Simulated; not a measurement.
## SiRu under changes of volume

One of the cells (12.399 Å³/atom); the others are scaled copies at fixed shape and fractional positions:

```
Ru Si
1.0
     2.91612    0.00000    0.00000
     0.00000    2.91612    0.00000
     0.00000    0.00000    2.91612
Ru Si
1 1
Cartesian
  0.0000 0.0000 0.0000
  1.4581 1.4581 1.4581
```

The cell comes from a database or a generator and needn't be the stable form of this composition.

| Item | Value |
| --- | --- |
| Program | unnamed code |
| Functional | HSE06 |
| Potentials or basis | built-in PAW |
| Cutoff | 420 eV (not typed: the program's choice for these potentials) |
| k mesh | 6 × 6 × 6 |
| Occupations | fermi-dirac, width 0.05 eV |
| Spin | no spin polarisation |

```csv
volume (Å³/atom),energy over the lowest point (meV/atom),pressure (GPa)
11.655,28.33,16.4
11.903,8.76,9.0
12.151,0.00,2.4
12.399,0.89,-3.5
12.647,?,?
12.895,27.74,-13.5
13.143,51.96,-17.7
```

Question: What does the run at 12.647 Å³/atom give?

Answer: Energy over the lowest point 10.44 meV/atom; pressure -8.8 GPa.

Worked out: A Birch-Murnaghan fit of order 3 (a polynomial in V^(-2/3)) to the other rows has its minimum at 12.25 Å³/atom with B0 = V·E''(V) = 295 GPa and B' = 4.5. It gives 10.44 meV/atom at 12.647 Å³/atom, against the run's 10.44, and -dE/dV = -8.8 GPa, against -8.8.

Energies are extrapolated to zero smearing.

Caveats: some runs use coarse meshes; the PAW data sets come from PBE, with cores solved anew for the run's functional, which leaves a small shift of forces and pressure; the thresholds are loose for stress.

Timing: 7 timed runs behind this (HSE06 single point; inputs of 2 atoms) took 10 to 16 s of wall time each (median 11 s), on one NVIDIA H100 GPU, with 2 threads of AMD EPYC 7R13 (Zen 3). The hosts were shared, and the program was a development build.
